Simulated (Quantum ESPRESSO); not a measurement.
# ScS (Fm-3m) in Quantum ESPRESSO: reference runs, part 2 of 2

Quantum ESPRESSO 7.5. The steps go on from the part before.

## 10. Single point, PBE, 18.27 Å³/atom

Contents of pw.in:

```
&CONTROL
  calculation = 'scf'
  prefix = 'pwscf'
  outdir = './tmp'
  pseudo_dir = './pseudo'
  tprnfor = .true.
  tstress = .true.
  disk_io = 'nowf'
/
&SYSTEM
  ibrav = 0
  nat = 2
  ntyp = 2
  ecutwfc = 60
  ecutrho = 440
  nbnd = 15
  occupations = 'smearing'
  smearing = 'fd'
  degauss = 0.00367493
/
&ELECTRONS
  conv_thr = 4d-10
  electron_maxstep = 120
  mixing_beta = 0.5
/
ATOMIC_SPECIES
Sc    44.9559 Sc_ONCV_PBE-1.0.oncvpsp.upf
S     32.0600 s_pbe_v1.4.uspp.F.UPF
CELL_PARAMETERS angstrom
   0.0000000000    2.6336599203    2.6336599203
   2.6336599203    0.0000000000    2.6336599203
   2.6336599203    2.6336599203    0.0000000000
ATOMIC_POSITIONS crystal
Sc     0.5000000000    0.5000000000    0.5000000000
S      0.0000000000    0.0000000000    0.0000000000
K_POINTS automatic
9 9 9 0 0 0
```

Potentials or basis: SSSP 1.3 efficiency PBE.

Run with:

```bash
OMP_NUM_THREADS=1 pw.x -in pw.in > pw.out
```

pw.out:

```text
This program is part of the open-source Quantum ESPRESSO suite
     for quantum simulation of materials; please cite
[... 9 lines left out ...]
     --------------------
     sticks:   dense  smooth     PW     G-vecs:    dense   smooth      PW
     Sum        1507     823    253                38517    15473    2637

     Using Slab Decomposition

     bravais-lattice index     =            0
     lattice parameter (alat)  =       7.0384  a.u.
     unit-cell volume          =     246.5504 (a.u.)^3
     number of atoms/cell      =            2
     number of atomic types    =            2
     number of electrons       =        17.00
     number of Kohn-Sham states=           15
     kinetic-energy cutoff     =      60.0000  Ry
     charge density cutoff     =     440.0000  Ry
     scf convergence threshold =      4.0E-10
     mixing beta               =       0.5000
     number of iterations used =            8  plain     mixing
     Exchange-correlation=  SLA  PW   PBX  PBC
                           (   1   4   3   4   0   0   0)

     celldm(1)=   7.038394  celldm(2)=   0.000000  celldm(3)=   0.000000
     celldm(4)=   0.000000  celldm(5)=   0.000000  celldm(6)=   0.000000

     crystal axes: (cart. coord. in units of alat)
               a(1) = (   0.000000   0.707107   0.707107 )
               a(2) = (   0.707107   0.000000   0.707107 )
               a(3) = (   0.707107   0.707107   0.000000 )

     reciprocal axes: (cart. coord. in units 2 pi/alat)
               b(1) = ( -0.707107  0.707107  0.707107 )
               b(2) = (  0.707107 -0.707107  0.707107 )
               b(3) = (  0.707107  0.707107 -0.707107 )

[... 79 lines left out ...]

     Initial potential from superposition of free atoms

     starting charge      16.9973, renormalised to      17.0000
     Starting wfcs are   14 randomized atomic wfcs +    1 random wfcs

     Self-consistent Calculation

     iteration #  1     ecut=    60.00 Ry     beta= 0.50
     Davidson diagonalization with overlap
     ethr =  1.00E-02,  avg # of iterations =  3.8

     Threshold (ethr) on eigenvalues was too large:
     Diagonalizing with lowered threshold

     Davidson diagonalization with overlap
     ethr =  2.73E-04,  avg # of iterations =  3.1

     total energy              =    -116.22399421 Ry
     estimated scf accuracy    <       0.05155279 Ry
[... 50 lines left out ...]
     iteration #  9     ecut=    60.00 Ry     beta= 0.50
     Davidson diagonalization with overlap
     ethr =  8.32E-12,  avg # of iterations =  2.5

     End of self-consistent calculation

          k = 0.0000 0.0000 0.0000 (  1917 PWs)   bands (ev):

   -38.6872 -17.2721 -17.2721 -17.2721  -3.5268   8.8083   8.8083   8.8083
    11.5598  11.5598  11.5598  12.0182  12.0182  13.9829  20.3957

          k = 0.0786 0.0786-0.0786 (  1940 PWs)   bands (ev):
[... 166 lines left out ...]
   -38.6707 -17.3678 -17.3490 -17.3206  -2.3149   5.8692   6.3578   6.7018
    12.2227  12.9030  13.6295  13.9282  14.1442  18.0094  18.6351

     the Fermi energy is    11.8390 ev

!    total energy              =    -116.23992854 Ry
     estimated scf accuracy    <          1.1E-10 Ry
     smearing contrib. (-TS)   =      -0.00067695 Ry
     internal energy E=F+TS    =    -116.23925158 Ry

     The total energy is F=E-TS. E is the sum of the following terms:
     one-electron contribution =     -29.81418228 Ry
     hartree contribution      =      20.86682351 Ry
     xc contribution           =     -20.52414699 Ry
     ewald contribution        =     -86.76774583 Ry

     convergence has been achieved in   9 iterations

     Forces acting on atoms (cartesian axes, Ry/au):

     atom    1 type  1   force =     0.00000000   -0.00000000    0.00000000
     atom    2 type  2   force =     0.00000000   -0.00000000    0.00000000

     Total force =     0.000000     Total SCF correction =     0.000000

     Computing stress (Cartesian axis) and pressure

          total   stress  (Ry/bohr**3)                   (kbar)     P=      -25.95
  -0.00017643  -0.00000000   0.00000000          -25.95       -0.00        0.00
  -0.00000000  -0.00017643   0.00000000           -0.00      -25.95        0.00
   0.00000000   0.00000000  -0.00017643            0.00        0.00      -25.95

=------------------------------------------------------------------------------=
   JOB DONE.
=------------------------------------------------------------------------------=
```

What came out:

- Free energy: -1581.5248 eV
- Pressure: -2.6 GPa
- Band gap on the k mesh: none (metal or under the smearing width)

## 11. Equation of state, PBE

Potentials or basis: SSSP 1.3 efficiency PBE.

No new run: the results of the series are fitted here.

Results:

```
Equilibrium volume                      : 17.77 Å³/atom
Bulk modulus                            : 100 GPa
Pressure derivative of the bulk modulus : 4.2
```

Energy against volume, from the lowest point:
```
volume (Å³/atom)  energy (meV/atom)
          16.199              50.26
          16.544              29.35
          16.889              14.43
          17.233               4.90
          17.578               0.25
          17.923               0.00
          18.267               3.72
```

PBE usually gives volumes a little too large and moduli too small. Zero-point motion and thermal expansion aren't in these numbers.

## 12. The runs side by side

```csv
task,cell,gap on the mesh (eV),pressure (GPa)
single point,as given,none,3.3
single point,"atoms moved at random, drawn with an rms of 0.05 Å",none,3.5
equation of state,as given,-,-
```

Alike in all rows: level PBE; potentials or basis SSSP 1.3 efficiency PBE; no spin polarisation; k mesh 9 × 9 × 9; cutoff (eV) 816; smearing fermi-dirac 0.05 eV.

Total energies depend on the potentials used, so only differences within one code and one set of settings carry meaning.
